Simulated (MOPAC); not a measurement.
**BP at PM7: moving one setting at a time**

Aim: start from a run with usual settings and see what each changed setting does to the results.

Method: PM7, atoms fixed, no spin polarisation, in MOPAC 23.2.5.

## 1. The structure to begin with

Symmetry: F-43m, No. 216, cubic system. Conventional cell: a = 4.537 Å, b = 4.537 Å, c = 4.537 Å, α = 90.00°, β = 90.00°, γ = 90.00°. Around B (site symmetry -43m) lie 4 P at 1.96 Å. P (site symmetry -43m) has 4 B at 1.96 Å as nearest neighbours.

Structure file:

```cif
data_structure
_symmetry_space_group_name_H-M 'P 1'
_symmetry_Int_Tables_number 1
_cell_length_a 3.2079
_cell_length_b 3.2079
_cell_length_c 3.2079
_cell_angle_alpha 60.000
_cell_angle_beta 60.000
_cell_angle_gamma 60.000
_cell_volume 23.34
loop_
_atom_site_label
_atom_site_type_symbol
_atom_site_fract_x
_atom_site_fract_y
_atom_site_fract_z
_atom_site_occupancy
B1 B 0.00000 0.00000 0.00000 1
P1 P 0.25000 0.25000 0.25000 1
```

## 2. The reference run

The gap of PM6 and PM7 is a difference of Hartree-Fock-like orbital energies, with no screening; it often comes out too large, and it hangs on the parameters.

Input file run.mop:

```
PM7 1SCF GRADIENTS AUX(PRECISION=6) THREADS=1
crystal as a cluster of 2x2x2 conventional cells

B 6.804947 1 0.000000 1 -6.804947 1
P 7.939104 1 1.134158 1 -5.670789 1
B 2.268316 1 0.000000 1 -6.804947 1
P 3.402473 1 1.134158 1 -5.670789 1
B 4.536631 1 2.268316 1 -6.804947 1
P 5.670789 1 3.402473 1 -5.670789 1
B 6.804947 1 4.536631 1 -6.804947 1
P 7.939104 1 5.670789 1 -5.670789 1
B 4.536631 1 0.000000 1 -4.536631 1
P 5.670789 1 1.134158 1 -3.402473 1
B 6.804947 1 2.268316 1 -4.536631 1
P 7.939104 1 3.402473 1 -3.402473 1
B 6.804947 1 0.000000 1 -2.268316 1
P 7.939104 1 1.134158 1 -1.134158 1
B 0.000000 1 2.268316 1 -6.804947 1
P 1.134158 1 3.402473 1 -5.670789 1
B 2.268316 1 4.536631 1 -6.804947 1
P 3.402473 1 5.670789 1 -5.670789 1
B 4.536631 1 6.804947 1 -6.804947 1
P 5.670789 1 7.939104 1 -5.670789 1
B 0.000000 1 0.000000 1 -4.536631 1
P 1.134158 1 1.134158 1 -3.402473 1
B 2.268316 1 2.268316 1 -4.536631 1
P 3.402473 1 3.402473 1 -3.402473 1
B 4.536631 1 4.536631 1 -4.536631 1
P 5.670789 1 5.670789 1 -3.402473 1
B 6.804947 1 6.804947 1 -4.536631 1
P 7.939104 1 7.939104 1 -3.402473 1
B 2.268316 1 0.000000 1 -2.268316 1
P 3.402473 1 1.134158 1 -1.134158 1
B 4.536631 1 2.268316 1 -2.268316 1
P 5.670789 1 3.402473 1 -1.134158 1
B 6.804947 1 4.536631 1 -2.268316 1
P 7.939104 1 5.670789 1 -1.134158 1
B 4.536631 1 0.000000 1 0.000000 1
P 5.670789 1 1.134158 1 -7.939104 1
B 6.804947 1 2.268316 1 0.000000 1
P 7.939104 1 3.402473 1 -7.939104 1
B 0.000000 1 6.804947 1 -6.804947 1
P 1.134158 1 7.939104 1 -5.670789 1
B 0.000000 1 4.536631 1 -4.536631 1
P 1.134158 1 5.670789 1 -3.402473 1
B 2.268316 1 6.804947 1 -4.536631 1
P 3.402473 1 7.939104 1 -3.402473 1
B 0.000000 1 2.268316 1 -2.268316 1
P 1.134158 1 3.402473 1 -1.134158 1
B 2.268316 1 4.536631 1 -2.268316 1
P 3.402473 1 5.670789 1 -1.134158 1
B 4.536631 1 6.804947 1 -2.268316 1
P 5.670789 1 7.939104 1 -1.134158 1
B 0.000000 1 0.000000 1 0.000000 1
P 1.134158 1 1.134158 1 -7.939104 1
B 2.268316 1 2.268316 1 0.000000 1
P 3.402473 1 3.402473 1 -7.939104 1
B 4.536631 1 4.536631 1 0.000000 1
P 5.670789 1 5.670789 1 -7.939104 1
B 6.804947 1 6.804947 1 0.000000 1
P 7.939104 1 7.939104 1 -7.939104 1
B 0.000000 1 6.804947 1 -2.268316 1
P 1.134158 1 7.939104 1 -1.134158 1
B 0.000000 1 4.536631 1 0.000000 1
P 1.134158 1 5.670789 1 -7.939104 1
B 2.268316 1 6.804947 1 0.000000 1
P 3.402473 1 7.939104 1 -7.939104 1
Tv 9.073262 1 0.000000 1 0.000000 1
Tv 0.000000 1 0.000000 1 -9.073262 1
Tv 0.000000 1 9.073262 1 0.000000 1
```

Command:

```sh
> mopac run.mop
```

What it wrote (excerpt; [...] marks lines left out):

```text
[...]
           Empirical Formula: B32 P32  =    64 atoms
[...]
     SCF FIELD WAS ACHIEVED
[...]
                                                       MOPAC v23.2.5 Linux
          FINAL HEAT OF FORMATION =         75.67387 KCAL/MOL =     316.61945 KJ/MOL
          H.o.F. per unit cell    =          2.36481 KCAL, for 32 unit cells, unit cell = B1 P1
          GRADIENT NORM           =       1560.65100          =       195.08138 PER ATOM
          IONIZATION POTENTIAL    =          5.465745 EV
          HOMO LUMO ENERGIES (EV) =         -5.466  1.442
          NO. OF FILLED LEVELS    =        128
          MOLECULAR WEIGHT        =       1337.0803         POINT GROUP:  C3v
          VOLUME OF UNIT CELL     =        746.948 CUBIC ANGSTROMS
          DENSITY                 =          2.972 GRAMS/CC
                              A   =          9.073 ANGSTROMS
                              B   =          9.073 ANGSTROMS
                              C   =          9.073 ANGSTROMS
[...]
                             CARTESIAN COORDINATES
   1    B        6.804947000     0.000000000    -6.804947000
   2    P        7.939104000     1.134158000    -5.670789000
   3    B        2.268316000     0.000000000    -6.804947000
   4    P        3.402473000     1.134158000    -5.670789000
   5    B        4.536631000     2.268316000    -6.804947000
   6    P        5.670789000     3.402473000    -5.670789000
   7    B        6.804947000     4.536631000    -6.804947000
   8    P        7.939104000     5.670789000    -5.670789000
   9    B        4.536631000     0.000000000    -4.536631000
  10    P        5.670789000     1.134158000    -3.402473000
  11    B        6.804947000     2.268316000    -4.536631000
  12    P        7.939104000     3.402473000    -3.402473000
  13    B        6.804947000     0.000000000    -2.268316000
[...]
              NET ATOMIC CHARGES AND DIPOLE CONTRIBUTIONS
  ATOM NO.   TYPE          CHARGE      No. of ELECS.   s-Pop       p-Pop       d-Pop
    1          B           0.011538        2.9885     0.50216     2.48630
    2          P          -0.011462        5.0115     1.50647     3.28670     0.21829
    3          B           0.011525        2.9885     0.50216     2.48632
    4          P          -0.011558        5.0116     1.50647     3.28680     0.21829
    5          B           0.011550        2.9885     0.50216     2.48629
    6          P          -0.011462        5.0115     1.50647     3.28670     0.21829
    7          B           0.011542        2.9885     0.50214     2.48632
    8          P          -0.011423        5.0114     1.50648     3.28666     0.21829
    9          B           0.011505        2.9885     0.50218     2.48632
   10          P          -0.011636        5.0116     1.50646     3.28689     0.21828
   11          B           0.011525        2.9885     0.50216     2.48632
   12          P          -0.011501        5.0115     1.50647     3.28675     0.21829
[...]
 * JOB ENDED NORMALLY *
[...]
```

Run time: 20 s. Hardware: 1 thread of Arm Neoverse N1, shared host; peak memory 0.056 GiB.

Gap 6.91 eV. The 64 atoms of the cluster fold only a few k-points onto the zone centre, so gap and energy may not be converged in the cluster's size.

## 3. Change: method = RM1

Changes to run.mop since step 2:

```diff
@@ -1,2 +1,2 @@
-PM7 1SCF GRADIENTS AUX(PRECISION=6) THREADS=1
+RM1 1SCF GRADIENTS AUX(PRECISION=6) THREADS=1
 crystal as a cluster of 2x2x2 conventional cells
```

Command:

```sh
> mopac run.mop
```

What it wrote:

```text
[... start of the log left out ...]
    56         P          5.6708      5.6708     -7.9391
    57         B          6.8049      6.8049      0.0000
    58         P          7.9391      7.9391     -7.9391
    59         B          0.0000      6.8049     -2.2683
    60         P          1.1342      7.9391     -1.1342
    61         B          0.0000      4.5366      0.0000
    62         P          1.1342      5.6708     -7.9391
    63         B          2.2683      6.8049      0.0000
    64         P          3.4025      7.9391     -7.9391

 DATA ARE NOT AVAILABLE FOR ELEMENT NO.  5
  P: (RM1): G.B. ROCHA, R.O. FREIRE, A.M.SIMAS, J.J.P. STEWART, J. COMP. CHEM. 27, 1101 (2006)

          SOME ELEMENTS HAVE BEEN SPECIFIED FOR WHICH
          NO PARAMETERS ARE AVAILABLE.  CALCULATION STOPPED.

          Parameters for some elements are missing

           Empirical Formula: B32 P32  =    64 atoms

 ******************************************************************************
 *                                                                            *
 *     Error and normal termination messages reported in this calculation     *
 *                                                                            *
 * Parameters for some elements are missing                                   *
 * JOB ENDED NORMALLY                                                         *
 *                                                                            *
 ******************************************************************************

 TOTAL JOB TIME:             0.01 SECONDS

 == MOPAC DONE ==
```

Run time: 0.06 s. Hardware: 1 thread of Arm Neoverse N1, shared host; peak memory 0.014 GiB.

The program refused the job: «Parameters for some elements are missing».

## 4. Change: method = AM1

Changes to run.mop since step 3:

```diff
@@ -1,2 +1,2 @@
-RM1 1SCF GRADIENTS AUX(PRECISION=6) THREADS=1
+AM1 1SCF GRADIENTS AUX(PRECISION=6) THREADS=1
 crystal as a cluster of 2x2x2 conventional cells
```

Command:

```sh
> mopac run.mop
```

What it wrote (excerpt; [...] marks lines left out):

```text
[...]
           Empirical Formula: B32 P32  =    64 atoms
[...]
     SCF FIELD WAS ACHIEVED
[...]
                                                       MOPAC v23.2.5 Linux
          FINAL HEAT OF FORMATION =       1125.12993 KCAL/MOL =    4707.54364 KJ/MOL
          H.o.F. per unit cell    =         35.16031 KCAL, for 32 unit cells, unit cell = B1 P1
          GRADIENT NORM           =        561.96262          =       70.24533 PER ATOM
          IONIZATION POTENTIAL    =          8.624063 EV
          HOMO LUMO ENERGIES (EV) =         -8.624 -5.193
          NO. OF FILLED LEVELS    =        128
          MOLECULAR WEIGHT        =       1337.0803         POINT GROUP:  C3v
          VOLUME OF UNIT CELL     =        746.948 CUBIC ANGSTROMS
          DENSITY                 =          2.972 GRAMS/CC
                              A   =          9.073 ANGSTROMS
                              B   =          9.073 ANGSTROMS
                              C   =          9.073 ANGSTROMS
[...]
              NET ATOMIC CHARGES AND DIPOLE CONTRIBUTIONS
  ATOM NO.   TYPE          CHARGE      No. of ELECS.   s-Pop       p-Pop
    1          B           0.648744        2.3513     1.23625     1.11501
    2          P          -0.648816        5.6488     1.74112     3.90769
    3          B           0.648956        2.3510     1.23599     1.11506
    4          P          -0.649096        5.6491     1.74099     3.90810
    5          B           0.649030        2.3510     1.23580     1.11517
    6          P          -0.649092        5.6491     1.74105     3.90804
    7          B           0.648760        2.3512     1.23612     1.11512
    8          P          -0.648460        5.6485     1.74118     3.90728
    9          B           0.649115        2.3509     1.23580     1.11508
   10          P          -0.649353        5.6494     1.74091     3.90845
   11          B           0.649157        2.3508     1.23569     1.11516
   12          P          -0.649293        5.6493     1.74099     3.90830
[...]
 * JOB ENDED NORMALLY *
[...]
```

It took 5.7 s on 1 thread of Arm Neoverse N1, shared host; peak memory 0.028 GiB.

Totals of another method or basis aren't compared here.

## 5. Change: method = MNDOD

Changes to run.mop since step 4:

```diff
@@ -1,2 +1,2 @@
-AM1 1SCF GRADIENTS AUX(PRECISION=6) THREADS=1
+MNDOD 1SCF GRADIENTS AUX(PRECISION=6) THREADS=1
 crystal as a cluster of 2x2x2 conventional cells
```

Command:

```sh
> mopac run.mop
```

What it wrote (excerpt; [...] marks lines left out):

```text
[...]
           Empirical Formula: B32 P32  =    64 atoms
[...]
     SCF FIELD WAS ACHIEVED
[...]
                                                       MOPAC v23.2.5 Linux
          FINAL HEAT OF FORMATION =      -2834.91773 KCAL/MOL =  -11861.29580 KJ/MOL
          H.o.F. per unit cell    =        -88.59118 KCAL, for 32 unit cells, unit cell = B1 P1
          GRADIENT NORM           =        970.20840          =       121.27605 PER ATOM
          IONIZATION POTENTIAL    =         11.141836 EV
          HOMO LUMO ENERGIES (EV) =        -11.142 -3.331
          NO. OF FILLED LEVELS    =        128
          MOLECULAR WEIGHT        =       1337.0803         POINT GROUP:  C3v
          VOLUME OF UNIT CELL     =        746.948 CUBIC ANGSTROMS
          DENSITY                 =          2.973 GRAMS/CC
                              A   =          9.073 ANGSTROMS
                              B   =          9.073 ANGSTROMS
                              C   =          9.073 ANGSTROMS
[...]
              NET ATOMIC CHARGES AND DIPOLE CONTRIBUTIONS
  ATOM NO.   TYPE          CHARGE      No. of ELECS.   s-Pop       p-Pop       d-Pop
    1          B          -1.539896        4.5399     1.35935     3.18055
    2          P           1.540152        3.4598     1.01651     2.12062     0.32272
    3          B          -1.540066        4.5401     1.35932     3.18075
    4          P           1.540227        3.4598     1.01645     2.12064     0.32268
    5          B          -1.540228        4.5402     1.35931     3.18092
    6          P           1.540228        3.4598     1.01652     2.12055     0.32269
    7          B          -1.539988        4.5400     1.35934     3.18065
    8          P           1.540073        3.4599     1.01654     2.12065     0.32274
    9          B          -1.540204        4.5402     1.35931     3.18089
   10          P           1.540263        3.4597     1.01640     2.12067     0.32266
   11          B          -1.540352        4.5404     1.35928     3.18107
   12          P           1.540276        3.4597     1.01646     2.12058     0.32268
[...]
 * JOB ENDED NORMALLY *
[...]
```

Wall time 25 s (1 thread of Arm Neoverse N1, shared host); peak memory 0.055 GiB.

Totals of another method or basis aren't compared here.

## 6. Change: method = PM3

Changes to run.mop since step 5:

```diff
@@ -1,2 +1,2 @@
-MNDOD 1SCF GRADIENTS AUX(PRECISION=6) THREADS=1
+PM3 1SCF GRADIENTS AUX(PRECISION=6) THREADS=1
 crystal as a cluster of 2x2x2 conventional cells
```

Command:

```sh
> mopac run.mop
```

What it wrote (excerpt; [...] marks lines left out):

```text
[...]
           Empirical Formula: B32 P32  =    64 atoms
[...]
     SCF FIELD WAS ACHIEVED
[...]
                                                       MOPAC v23.2.5 Linux
          FINAL HEAT OF FORMATION =       -161.23035 KCAL/MOL =    -674.58779 KJ/MOL
          H.o.F. per unit cell    =         -5.03845 KCAL, for 32 unit cells, unit cell = B1 P1
          GRADIENT NORM           =        692.17443          =       86.52180 PER ATOM
          IONIZATION POTENTIAL    =         -3.837232 EV
          HOMO LUMO ENERGIES (EV) =          3.837 12.130
          NO. OF FILLED LEVELS    =        128
          MOLECULAR WEIGHT        =       1337.0803         POINT GROUP:  C3v
          VOLUME OF UNIT CELL     =        746.948 CUBIC ANGSTROMS
          DENSITY                 =          2.972 GRAMS/CC
                              A   =          9.073 ANGSTROMS
                              B   =          9.073 ANGSTROMS
                              C   =          9.073 ANGSTROMS
[...]
              NET ATOMIC CHARGES AND DIPOLE CONTRIBUTIONS
  ATOM NO.   TYPE          CHARGE      No. of ELECS.   s-Pop       p-Pop
    1          B          -1.622619        4.6226     0.83488     3.78774
    2          P           1.622673        3.3773     1.22831     2.14902
    3          B          -1.622422        4.6224     0.83504     3.78738
    4          P           1.622165        3.3778     1.22832     2.14951
    5          B          -1.622198        4.6222     0.83520     3.78700
    6          P           1.622418        3.3776     1.22836     2.14922
    7          B          -1.622480        4.6225     0.83498     3.78750
    8          P           1.622764        3.3772     1.22830     2.14893
    9          B          -1.622232        4.6222     0.83517     3.78706
   10          P           1.621905        3.3781     1.22831     2.14978
   11          B          -1.622221        4.6222     0.83522     3.78700
   12          P           1.622192        3.3778     1.22835     2.14946
[...]
 * JOB ENDED NORMALLY *
[...]
```

Wall time 12 s (1 thread of Arm Neoverse N1, shared host); peak memory 0.028 GiB.

Totals of another method or basis aren't compared here.

## 7. Change: ITRY = 3

Changes to run.mop since step 6:

```diff
@@ -1,2 +1,2 @@
-PM3 1SCF GRADIENTS AUX(PRECISION=6) THREADS=1
+PM7 1SCF ITRY=3 GRADIENTS AUX(PRECISION=6) THREADS=1
 crystal as a cluster of 2x2x2 conventional cells
```

Command:

```sh
> mopac run.mop
```

What it wrote:

```text
[... start of the log left out ...]
    54       P          3.40247300  *   3.40247300  *  -7.93910400  *
    55       B          4.53663100  *   4.53663100  *   0.00000000  *
    56       P          5.67078900  *   5.67078900  *  -7.93910400  *
    57       B          6.80494700  *   6.80494700  *   0.00000000  *
    58       P          7.93910400  *   7.93910400  *  -7.93910400  *
    59       B          0.00000000  *   6.80494700  *  -2.26831600  *
    60       P          1.13415800  *   7.93910400  *  -1.13415800  *
    61       B          0.00000000  *   4.53663100  *   0.00000000  *
    62       P          1.13415800  *   5.67078900  *  -7.93910400  *
    63       B          2.26831600  *   6.80494700  *   0.00000000  *
    64       P          3.40247300  *   7.93910400  *  -7.93910400  *
    65      Tv          9.07326200  *   0.00000000  *   0.00000000  *
    66      Tv          0.00000000  *   0.00000000  *  -9.07326200  *
    67      Tv          0.00000000  *   9.07326200  *   0.00000000  *

          THE SCF CALCULATION FAILED.

          UNABLE TO ACHIEVE SELF-CONSISTENCE

 ******************************************************************************
 *                                                                            *
 *     Error and normal termination messages reported in this calculation     *
 *                                                                            *
 * THE SCF CALCULATION FAILED.                                                *
 * UNABLE TO ACHIEVE SELF-CONSISTENCE                                         *
 * JOB ENDED NORMALLY                                                         *
 *                                                                            *
 ******************************************************************************

 TOTAL JOB TIME:             3.37 SECONDS

 == MOPAC DONE ==
```

It took 3.7 s on 1 thread of Arm Neoverse N1, shared host; peak memory 0.052 GiB.

The run did not converge: «UNABLE TO ACHIEVE SELF-CONSISTENCE».

## 8. Change: cluster = 1x1x1

Input file run.mop:

```
PM7 1SCF GRADIENTS AUX(PRECISION=6) THREADS=1
crystal as a cluster of 1x1x1 conventional cells

B 2.268316 1 0.000000 1 -2.268316 1
P 3.402473 1 1.134158 1 -1.134158 1
B 0.000000 1 2.268316 1 -2.268316 1
P 1.134158 1 3.402473 1 -1.134158 1
B 0.000000 1 0.000000 1 0.000000 1
P 1.134158 1 1.134158 1 -3.402473 1
B 2.268316 1 2.268316 1 0.000000 1
P 3.402473 1 3.402473 1 -3.402473 1
Tv 4.536631 1 0.000000 1 0.000000 1
Tv 0.000000 1 0.000000 1 -4.536631 1
Tv 0.000000 1 4.536631 1 0.000000 1
```

Command:

```sh
> mopac run.mop
```

What it wrote:

```text
[... start of the log left out ...]

     1         B          2.2683      0.0000     -2.2683
     2         P          3.4025      1.1342     -1.1342
     3         B          0.0000      2.2683     -2.2683
     4         P          1.1342      3.4025     -1.1342
     5         B          0.0000      0.0000      0.0000
     6         P          1.1342      1.1342     -3.4025
     7         B          2.2683      2.2683      0.0000
     8         P          3.4025      3.4025     -3.4025

 General Reference for PM7:
 "Optimization of Parameters for Semiempirical Methods VI: More Modifications to the
 NDDO Approximations and Re-optimization of Parameters", J. J. P. Stewart, J. Mol. Mod., 1:32, 19 (2013)

           Empirical Formula: B4 P4  =     8 atoms

          Excessive size of lattice vector summation
          To avoid this problem, pack atoms more tightly in the central unit cell (try MAKPOL)
          To over-ride this safety check, add keyword 'GEO-OK'

 ******************************************************************************
 *                                                                            *
 *     Error and normal termination messages reported in this calculation     *
 *                                                                            *
 * Excessive size of lattice vector summation                                 *
 * JOB ENDED NORMALLY                                                         *
 *                                                                            *
 ******************************************************************************

 TOTAL JOB TIME:             0.00 SECONDS

 == MOPAC DONE ==
```

It took 0.06 s on 1 thread of Arm Neoverse N1, shared host; peak memory 0.014 GiB.

The program refused the job: «Excessive size of lattice vector summation».

## 9. Results

| change | ends | gap (eV) | energy (meV/atom) | pressure (GPa) | time |
| --- | --- | --- | --- | --- | --- |
| none | converged | 6.91 | 0 | – | 20 s |
| method = RM1 | refused | – | – | – | 0.06 s |
| method = AM1 | converged | -3.48 | – | – | 5.7 s |
| method = MNDOD | converged | +0.90 | – | – | 25 s |
| method = PM3 | converged | +1.39 | – | – | 12 s |
| ITRY = 3 | not converged | – | – | – | 3.7 s |
| cluster = 1x1x1 | refused | – | – | – | 0.06 s |

The first row holds values, the others changes from it. Keys are the program's: temperature in eV (tblite) or K (CP2K), cutoffs in Ry, CUTOFP in Å. 3 of the 6 changes gave no result. The changed runs test settings; they are no properties of the crystal.
